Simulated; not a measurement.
## Electric field gradients in InP$_{3}$

All numbers below come from an electronic-structure code, DFT PBE, scalar-relativistic, plane waves, PAW. Plane waves to 420 eV; Γ-centred k mesh 6×6×6; Fermi-Dirac smearing of 0.15 eV. No spin polarisation.

The cell, relaxed at this level:
```xyz
8
Lattice="3.7628 2.1725 3.3968 -3.7628 2.1725 3.3968 0.0000 -4.3450 3.3968" Properties=species:S:1:pos:R:3 pbc="T T T"
In    0.0000    0.0000    2.7651
In    0.0000    0.0000    7.4252
P     2.0873   -1.2051    6.2489
P     0.0000    2.4102    6.2489
P    -2.0873   -1.2051    6.2489
P    -2.0873    1.2051    3.9414
P     2.0873    1.2051    3.9414
P     0.0000   -2.4102    3.9414
```

In a metal these results depend on the k mesh and the smearing. Spin–orbit coupling is left out, which matters for gradients at heavy nuclei.

Task: Give V_zz (10²¹ V/m²) and the asymmetry η at each distinct site.

Result:
```json
{"atom": "In (atom 1)", "V_zz": "5.16", "η": "0.00"}
{"atom": "P (atom 3)", "V_zz": "4.40", "η": "0.97"}
```

Cost: 1 run of about 0.18 core-minutes, on Arm Neoverse V2 (shared hosts).